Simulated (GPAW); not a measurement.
# Pb (Fm-3m) in GPAW: settings compared, part 2 of 2

GPAW 26.7.0.

## 3. Optical spectrum, PBE

This run uses another cell than the first one, of 30.32 Å³/atom, 1.020 times its volume.

Contents of run.py:

```python
from ase import Atoms
from ase.dft.bandgap import bandgap
from ase.io import write
from gpaw import GPAW, PW
from gpaw.response.df import DielectricFunction

atoms = Atoms(['Pb'],
              cell=[[0.0, 2.47502, 2.47502],
                    [2.47502, 0.0, 2.47502],
                    [2.47502, 2.47502, 0.0]],
              scaled_positions=[[0.0, 0.0, 0.0]],
              pbc=True)

calc = GPAW(mode=PW(450),
            xc='PBE',
            kpts={'size': (8, 8, 8), 'gamma': True},
            occupations={'name': 'fermi-dirac', 'width': 0.05},
            nbands=14,
            convergence={'density': 1e-06},
            maxiter=150,
            txt='gpaw.txt')
atoms.calc = calc
energy = atoms.get_potential_energy()
calc.write('gs.gpw')
write('result.traj', atoms)
print(f'Energy: {energy:.6f} eV')
print('Fermi level:', round(calc.get_fermi_level(), 4), 'eV')
print(f'Gap: {bandgap(calc)[0]:.4f} eV, direct: {bandgap(calc, direct=True)[0]:.4f} eV')

dense = calc.fixed_density(kpts={'size': (23, 23, 23), 'gamma': True},
                           nbands=23, convergence={'bands': 17, 'eigenstates': 1e-7},
                           update_fermi_level=True, txt='dense.txt')
dense.write('dense.gpw', mode='all')

df = DielectricFunction('dense.gpw', frequencies={'type': 'nonlinear', 'domega0': 0.05, 'omega2': 10},
                        eta=0.1, ecut=50, nbands=17, rate='eta', txt='df.txt')
for direction in ['x']:
    df.get_dielectric_function(xc='RPA', direction=direction, filename=f'df_{direction}.csv')
```

Potentials or basis: GPAW PAW data sets (gpaw-data 1.2.1), pw.

Command:

```sh
> OMP_NUM_THREADS=1 python run.py
```

gpaw.txt:

```text
__  _  _
 | _ |_)|_||  |
 |__||  | ||/\| - 26.7.0

Input parameters:
  mode=PW(ecut=450.00000000000006),
  convergence={'density': 1e-06},
  kpts=MonkhorstPack(size=(8, 8, 8), gamma=True),
  maxiter=150,
  nbands=14,
  occupations=Occupations(name='fermi-dirac', width=0.05),
  xc=XC(name='PBE')

Diagonalizing LCAO Hamiltonian
Converting LCAO to pw mode

       Pb

Atoms  # Å, Bohr magnetons
|   | symbol |        x |        y |        z |    initial magnetic moments |
|---|--------|----------|----------|----------|-----------------------------|
| 0 |     Pb | 0.000000 | 0.000000 | 0.000000 | ( 0.0000,  0.0000,  0.0000) |

Unit cell  # Å
| periodic |        x |        y |        z |  lengths |    angles |
|----------|----------|----------|----------|----------|-----------|
|      yes | 0.000000 | 2.475020 | 2.475020 | 3.500207 | 60.000000 |
|      yes | 2.475020 | 0.000000 | 2.475020 | 3.500207 | 60.000000 |
|      yes | 2.475020 | 2.475020 | 0.000000 | 3.500207 | 60.000000 |

Number of symmetries: 48
Symmetry operations  # r_c * U_cc + t_c -> r_c
|    | kind |            matrix            |
|----|------|------------------------------|
|  0 |  σ   |  1, 0, 0,  1, 0,-1,  1,-1, 0 |
|  1 |  C2  |  1, 0, 0,  1,-1, 0,  1, 0,-1 |
|  2 |  E   |  1, 0, 0,  0, 1, 0,  0, 0, 1 |
|  3 |  σ   |  1, 0, 0,  0, 0, 1,  0, 1, 0 |
|  4 |  C4  |  1, 0,-1,  1, 0, 0,  1,-1, 0 |
|  5 |  S6  |  1, 0,-1,  1,-1, 0,  1, 0, 0 |
|  6 |  σ   |  1, 0,-1,  0, 1,-1,  0, 0,-1 |
|  7 |  C3  |  1, 0,-1,  0, 0,-1,  0, 1,-1 |
|  8 |  S6  |  1,-1, 0,  1, 0, 0,  1, 0,-1 |
|  9 |  C4  |  1,-1, 0,  1, 0,-1,  1, 0, 0 |
| 10 |  C3  |  1,-1, 0,  0,-1, 1,  0,-1, 0 |
| 11 |  σ   |  1,-1, 0,  0,-1, 0,  0,-1, 1 |
| 12 |  σ   |  0, 1, 0,  1, 0, 0,  0, 0, 1 |
| 13 |  C4  |  0, 1, 0,  0, 1,-1, -1, 1, 0 |
| 14 |  C3  |  0, 1, 0,  0, 0, 1,  1, 0, 0 |
| 15 |  S6  |  0, 1, 0, -1, 1, 0,  0, 1,-1 |
| 16 |  C2  |  0, 1,-1,  1, 0,-1,  0, 0,-1 |
| 17 |  σ   |  0, 1,-1,  0, 1, 0, -1, 1, 0 |
| 18 |  S4  |  0, 1,-1,  0, 0,-1,  1, 0,-1 |
| 19 |  C4  |  0, 1,-1, -1, 1, 0,  0, 1, 0 |
| 20 |  C3  |  0, 0, 1,  1, 0, 0,  0, 1, 0 |
| 21 |  σ   |  0, 0, 1,  0, 1, 0,  1, 0, 0 |
| 22 |  S6  |  0, 0, 1,  0,-1, 1, -1, 0, 1 |
| 23 |  C4  |  0, 0, 1, -1, 0, 1,  0,-1, 1 |
| 24 |  S4  |  0, 0,-1,  1, 0,-1,  0, 1,-1 |
| 25 |  C3  |  0, 0,-1,  0, 1,-1,  1, 0,-1 |
| 26 |  C2  |  0, 0,-1,  0,-1, 0, -1, 0, 0 |
| 27 |  S6  |  0, 0,-1, -1, 0, 0,  0,-1, 0 |
| 28 |  S4  |  0,-1, 1,  1,-1, 0,  0,-1, 0 |
| 29 |  C4  |  0,-1, 1,  0, 0, 1, -1, 0, 1 |
| 30 |  C2  |  0,-1, 1,  0,-1, 0,  1,-1, 0 |
| 31 |  σ   |  0,-1, 1, -1, 0, 1,  0, 0, 1 |
| 32 |  C3  |  0,-1, 0,  1,-1, 0,  0,-1, 1 |
| 33 |  S6  |  0,-1, 0,  0, 0,-1, -1, 0, 0 |
| 34 |  S4  |  0,-1, 0,  0,-1, 1,  1,-1, 0 |
| 35 |  C2  |  0,-1, 0, -1, 0, 0,  0, 0,-1 |
[... 71 lines left out ...]
      filter: 2.36  # [Å]
      core: 2.43  # [Å]
    projectors
    | kind |    occ | energy [eV] | rcut [Å] |
    |------|--------|-------------|----------|
    |   6s |  2.000 |     -11.969 |    1.259 |
    |   6p |  2.000 |      -3.506 |    1.275 |
    |   5d | 10.000 |     -21.211 |    1.217 |
    |    s |        |      15.243 |    1.259 |
    |    p |        |      23.705 |    1.275 |
    |    d |        |       6.001 |    1.217 |

    Using partial waves for Pb as LCAO basis

Reference energy: -567274.463364  # eV

eigensolver:
  PPCG
  Converge bands: occupied
  niter=2

density mixing:
  MSR1-Mixer
  Pratt-step length: 0.05
  Maximum mixing coefficient: 0.75
  Old densities: 10
  SVD Regularization: 0.005
  Good broyden scale: 1.0
  Trust region scale: 1.0
  Backstep threshold: 4.0
  History deletion threshold: 6.0
  Fourier metric: weight=20.0, sigma=0.015

occupation numbers:
  Fermi-Dirac:
    width: 0.0500  # eV

poisson solver:
  ecut: 3600.0000000000005  # eV

xc functional:
  name: PBE with 2 nearest neighbor stencil

convergence criteria:
- Maximum integral of absolute [dens]ity change: 1e-06 electrons / valence electron
- Maximum [total energy] change in last 3 cyles: 0.0005 eV / valence electron
- Maximum integral of absolute [eigenst]ate change: 4e-08 eV^2 / valence electron
maximum number of iterations: 150

SCF iterations
|iter     | |      energy | eigst |  dens |
|---------|-|-------------|-------|-------|
|iter:   1| |   -3.811786 | -0.36 |       |
|iter:   2| |   -3.811180 | -2.37 | -1.80 |
|iter:   3| |   -3.798037 | -2.58 | -1.83 |
|iter:   4| |   -3.797977 | -3.74 | -2.35 |
|iter:   5| |   -3.798051c| -4.41 | -2.76 |
|iter:   6| |   -3.798052c| -6.32 | -3.93 |
|iter:   7| |   -3.798052c| -6.84 | -4.33 |
|iter:   8| |   -3.798052c| -7.92c| -5.18 |
|iter:   9| |   -3.798052c| -8.57c| -5.68 |
|iter:  10| |   -3.798052c| -9.06c| -6.70c|

Converged in 10 steps
Energy contributions relative to reference atoms: (reference = -567274.463364)

Energy contributions:
  Kinetic:           9.579734
  Coulomb:          -9.534154
  Zero:              0.042364
  External:          0.000000
  Xc:               -3.884572
  Entropy:          -0.002847
  Spinorbit:         0.000000
  ----------------------------
  Free energy:      -3.799476
  Extrapolated:     -3.798052

dipole moment: (-20.919356, -20.919356, -20.919356)  # |e|*Ang

Fermi level: 7.589
Eigenvalues  # (at kpt = [0.000, 0.000, 0.000])
| band index |      eig [eV] | occ [0-2] |
|------------|---------------|-----------|
|          0 |        -9.436 |     2.000 |
|          1 |        -9.436 |     2.000 |
|          2 |        -9.436 |     2.000 |
|          3 |        -9.297 |     2.000 |
|          4 |        -9.297 |     2.000 |
|          5 |        -4.074 |     2.000 |
|          6 |        15.011 |     0.000 |
|          7 |        15.011 |     0.000 |
|          8 |        15.011 |     0.000 |
|          9 |        17.450 |     0.000 |
|         10 |        19.050 |     0.000 |
|         11 |        20.096 |     0.000 |
|         12 |        20.096 |     0.000 |
|         13 |        20.096 |     0.000 |

No gap
No difference between direct/indirect transitions
# Writing to gs.gpw (mode='')
```

df.txt:

```text
NonLinearFrequencyDescriptor(from 0.000 to 41.774 eV, 307 points)
NonLinearFrequencyDescriptor(from 0.000 to 41.774 eV, 307 points)

Calculating chi0 body with:
    Ground state adapter containing:
    Number of spins: 1
    Number of kpoints: 12167
    Number of irreducible kpoints: 364
    Number of completely occupied states: 6
    Number of partially occupied states: 9

    Linear response parametrization:
    q_c: [0.0, 0.0, 0.0]
    Number of frequency points: 307
[... 42 lines left out ...]
    Number of spins: 1
    Number of kpoints: 12167
    Number of irreducible kpoints: 364
    Number of completely occupied states: 6
    Number of partially occupied states: 9

Symmetries of q_c:
    Direct symmetries (Uq -> q): 48
    Indirect symmetries (TUq -> q): 0
In total 48 allowed symmetries.

Integral kind: intraband
Plasma frequency:
[[8.49-0.j 0.  +0.j 0.  +0.j]
 [0.  +0.j 8.49-0.j 0.  +0.j]
 [0.  +0.j 0.  +0.j 8.49-0.j]]

Finished calculating chi0
```

What came out:

```yaml
Free_energy: -3.7995 eV
Band_gap_on_the_k_mesh: none (metal or under the smearing width)
```

Dielectric function (mean over the directions given):
| energy (eV) | real part | imaginary part |
| --- | --- | --- |
| 0.67 | -126.95 | 51.93 |
| 1.54 | -7.09 | 19.36 |
| 2.54 | -10.21 | 21.90 |
| 3.56 | -12.59 | 9.53 |
| 4.44 | -8.26 | 3.40 |
| 5.38 | -4.82 | 1.17 |
| 6.39 | -2.67 | 0.65 |
| 7.38 | -1.39 | 0.79 |
| 8.25 | -0.93 | 0.80 |
| 9.27 | -0.70 | 0.82 |
| 10.26 | -0.56 | 0.59 |
| 11.31 | -0.30 | 0.46 |
| 12.19 | -0.07 | 0.33 |
| 13.24 | 0.12 | 0.25 |
| 14.22 | 0.28 | 0.23 |
| 15.26 | 0.43 | 0.13 |
| 16.21 | 0.63 | 0.12 |
| 17.36 | 0.83 | 0.34 |
| 18.58 | 0.83 | 0.44 |
| 19.87 | 0.69 | 0.51 |

Caveat: the intraband term hangs on this k mesh; the long-wavelength limit can be off by a per cent or two; independent-particle spectra lack excitons. The run has no spin-orbit coupling, so splittings on Pb are missing.

## 4. Equation of state, LDA

This run uses another cell than the first one, of 30.32 Å³/atom, 1.020 times its volume.

Contents of run.py:

```python
from ase import Atoms
from ase.eos import EquationOfState
from ase.io import Trajectory
from ase.units import GPa
from gpaw import GPAW, PW

atoms = Atoms(['Pb'],
              cell=[[0.0, 2.47502, 2.47502],
                    [2.47502, 0.0, 2.47502],
                    [2.47502, 2.47502, 0.0]],
              scaled_positions=[[0.0, 0.0, 0.0]],
              pbc=True)

traj = Trajectory('eos.traj', 'w')
volumes, energies = [], []
for x in [0.94, 0.96, 0.98, 1.0, 1.02, 1.04, 1.06]:
    a = atoms.copy()
    a.set_cell(atoms.cell * x**(1 / 3), scale_atoms=True)
    calc = GPAW(mode=PW(600),
                xc='LDA',
                kpts={'size': (9, 9, 9), 'gamma': True},
                occupations={'name': 'fermi-dirac', 'width': 0.05},
                nbands=14,
                convergence={'density': 1e-05, 'energy': 1e-05},
                maxiter=150,
                txt=f'eos-{x:.2f}.txt')
    a.calc = calc
    energies.append(a.get_potential_energy(force_consistent=True))
    volumes.append(a.get_volume())
    p = -a.get_stress()[:3].mean() / GPa
    calc.write(f'eos-{x:.2f}.gpw')
    traj.write(a)
    print(f'{x:.2f} {volumes[-1]:10.4f} A^3 {energies[-1]:14.6f} eV {p:9.3f} GPa', flush=True)

v0, e0, B = EquationOfState(volumes, energies, eos='birchmurnaghan').fit()
print(f'V0 = {v0:.4f} A^3, E0 = {e0:.6f} eV, B0 = {B / GPa:.2f} GPa')
```

Potentials or basis: the program's PAW data sets (release 1.2.1) made for this functional, pw.

Command:

```sh
> OMP_NUM_THREADS=1 python run.py
```

It converged, with:

```
Equilibrium volume                      : 28.86 Å³/atom
Bulk modulus                            : 55 GPa
Pressure derivative of the bulk modulus : 5.4
```

Energy against volume, from the lowest point:
```tsv
volume (Å³/atom)	energy (meV/atom)
28.503	0.38
29.110	0.00
29.716	3.78
30.323	11.21
30.929	21.84
31.535	35.24
32.142	51.06
```

Spin-orbit coupling is left out, which matters for the levels of Pb.

## 5. Equation of state, r2SCAN

This run uses another cell than the first one, of 30.32 Å³/atom, 1.020 times its volume.

run.py: that of step 4 with these lines changed.

```diff
@@ -19,3 +19,3 @@
     calc = GPAW(mode=PW(600),
-                xc='LDA',
+                xc='MGGA_X_R2SCAN+MGGA_C_R2SCAN',
                 kpts={'size': (9, 9, 9), 'gamma': True},
```

Potentials or basis: GPAW PAW data sets (gpaw-data 1.2.1), pw.

Command:

```sh
> OMP_NUM_THREADS=1 python run.py
```

The run converged. Its results:

```yaml
Equilibrium_volume: "30.93 Å³/atom (rough: see the caveat)"
Bulk_modulus: 46 GPa (rough)
```

Energy against volume, from the lowest point:
```tsv
volume (Å³/atom)	energy (meV/atom)
28.503	32.11
29.110	17.35
29.716	7.40
30.323	1.77
30.929	0.00
31.535	1.60
32.142	6.26
```

Caveat: the PAW data sets were made with another functional, which shifts forces and pressure a little. Spin-orbit coupling is left out, which matters for the levels of Pb.

## 6. The runs side by side

| task | level | potentials or basis | cell | k mesh | cutoff (eV) | eta | response ecut | scissors | kernel | response k mesh | gap on the mesh (eV) |
| --- | --- | --- | --- | --- | --- | --- | --- | --- | --- | --- | --- |
| optical spectrum | PBE | GPAW PAW data sets (gpaw-data 1.2.1), pw | Fm-3m, 29.72 Å³/atom | 8 × 8 × 8 | 450 | 0.1 eV | 50 eV | 0 eV | RPA | 23 × 23 × 23 | none |
| optical spectrum | PBE | GPAW PAW data sets (gpaw-data 1.2.1), pw | Fm-3m, 30.32 Å³/atom | 8 × 8 × 8 | 450 | 0.1 eV | 50 eV | 0 eV | RPA | 23 × 23 × 23 | none |
| equation of state | LDA | the program's PAW data sets (release 1.2.1) made for this functional, pw | Fm-3m, 30.32 Å³/atom | 9 × 9 × 9 | 600 | - | - | - | - | - | - |
| equation of state | r2SCAN | GPAW PAW data sets (gpaw-data 1.2.1), pw | Fm-3m, 30.32 Å³/atom | 9 × 9 × 9 | 600 | - | - | - | - | - | - |

Alike in all rows: no spin polarisation; smearing fermi-dirac 0.05 eV.

Caveats: the intraband term hangs on this k mesh (some runs); the long-wavelength limit can be off by a per cent or two (some runs); independent-particle spectra lack excitons (some runs); the PAW data sets were made with another functional, which shifts forces and pressure a little (some runs).

Total energies depend on the potentials used, so only differences within one code and one set of settings carry meaning.

## 7. Against experiment

Step 4. The cell as given is a measured one (30.32 Å³/atom); LDA puts the equilibrium volume -4.8 % from it, thermal expansion not counted.
